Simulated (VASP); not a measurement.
# CaF2 in VASP: the effect of exact exchange

The system is CaF2.

```
CELL_PARAMETERS angstrom
3.74957 0.00000 0.00000
0.00000 3.74957 0.00000
0.00000 0.00000 3.02289
ATOMIC_POSITIONS crystal
Ca 0.00000 0.00000 0.50000
F 0.50000 0.00000 0.00000
F 0.00000 0.50000 0.00000
```

The cell comes from a database or a generator and needn't be the stable form of this composition.

Alike in all runs:

| Quantity | Value |
| --- | --- |
| Program | VASP 6.6.1 |
| Task | single point |
| Functional | PBE0(alpha) |
| Potentials or basis | VASP PAW PBE potentials, release 64 (Ca_sv, F) |
| Cutoff | 520 eV |
| k mesh | 4 × 4 × 5 |
| Occupations | fermi-dirac, width 0.05 eV |
| Spin | no spin polarisation |

```tsv
exact exchange	gap on the mesh (eV)	pressure (GPa)
0.05	5.77	-0.4
0.1	6.39	-0.8
0.15	7.01	-1.1
0.2	7.64	-1.5
0.25	8.26	-1.9
0.3	?	?
0.4	10.15	-3.0
0.5	11.42	-3.7
```

Question: What does the run with exact exchange 0.3 give?

Answer: gap on the mesh 8.89 eV; pressure -2.3 GPa.

Worked out: A straight line through the other rows of the gap on the mesh, of slope 12.6 eV per unit of exact exchange, gives 8.90 eV, against the run's 8.89. A straight line through the other rows of the pressure, of slope -7.36 GPa per unit of exact exchange, gives -2.2 GPa, against the run's -2.3.

Caveats: the PAW data sets were made with another functional, which shifts forces and pressure a little; an odd mesh through Γ misses points on the zone boundary, where band edges often lie.

Run times: 8 timed runs behind this (PBE0(alpha) single point; inputs of 3 atoms) took 3.9 to 5.7 min of wall time each (median 5.2 min), on one MPI rank of Intel Xeon 6975P-C (Granite Rapids). Launch command: `mpirun -np 1 vasp_std > vasp.out`. The hosts were shared, so the times are rough.
